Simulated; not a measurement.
AgI:

```xyz
2
Lattice="3.8550 0.0000 0.0000 0.0000 3.8550 0.0000 0.0000 0.0000 3.8550" Properties=species:S:1:pos:R:3 pbc="T T T"
I     1.9275    1.9275    1.9275
Ag    0.0000    0.0000    0.0000
```

Measurements of this composition are mostly on another form, of space group No. 229.

Base run:

| Item | Value |
| --- | --- |
| Program | unnamed code |
| Functional | HSE06 form with a typed share of exact exchange |
| Potentials or basis | built-in PAW |
| Cutoff | 420 eV (not typed: the program's choice for these potentials) |
| k mesh | 4 × 4 × 4 |
| Occupations | fermi-dirac, width 0.05 eV |
| Spin | no spin polarisation |

Its results: band gap on the k mesh 1.15 eV, indirect (least direct gap 1.68 eV); pressure 0.3 GPa.

Q: The run is repeated on the same cell with these changes: screening (1/å) from 0.15 to 0.3. What comes out?

A: Band gap on the k mesh 0.82 eV, indirect (least direct gap 1.32 eV); pressure 0.5 GPa.

Caveats: spin-orbit coupling is left out, which moves the levels of the heavy elements; the PAW data sets come from PBE, with cores solved anew for the run's functional, which leaves a small shift of forces and pressure; the thresholds are loose for stress.

A k mesh can miss the band edges.

Two timed runs behind this (inputs of 2 atoms) took 8.1 s of wall time each, on 2 threads of Intel Xeon 6975P-C (Granite Rapids). Launch command: `dft run input.yaml --threads 2 --pin off --max-ram 5632MiB --backend cpu --events-out ev --progress --plain --runs-dir out`. The hosts were shared with other jobs. The program was a development build.
